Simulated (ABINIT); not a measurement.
The system is TlCl.

```xyz
2
Lattice="3.8340 0.0000 0.0000 0.0000 3.8340 0.0000 0.0000 0.0000 3.8340" Properties=species:S:1:pos:R:3 pbc="T T T"
Tl    0.0000    0.0000    0.0000
Cl    1.9170    1.9170    1.9170
```

Base run:

```yaml
Program: ABINIT 10.8.3 (patched build)
Functional: PBEsol
Potentials_or_basis: JTH PAW PBE v2.0 sp
Cutoff: 680 eV
k_mesh: 7 × 7 × 7
Occupations: fermi-dirac, width 0.05 eV
Spin: no spin polarisation
```

Its results: pressure -1.5 GPa.

**Question.** The run is repeated on the same cell with these changes: functional from PBEsol to PBE. What comes out?

**Answer.** Pressure 1.1 GPa.

PBE binds less tightly than PBEsol, so the same cell stands under more pressure.

Caveats: this set keeps more shells in the core, which shifts pressures and gaps; the PAW data sets were made with another functional, which shifts forces and pressure a little (some runs).

Wall time of the runs with 2 atoms in the input: PBE band structure, 36 s; PBEsol band structure, 40 s. They ran on one thread of Arm Neoverse V1. Launch command: `abinit run.abi > log 2>&1`. This isn't a like-for-like benchmark. The hosts were shared with other jobs.
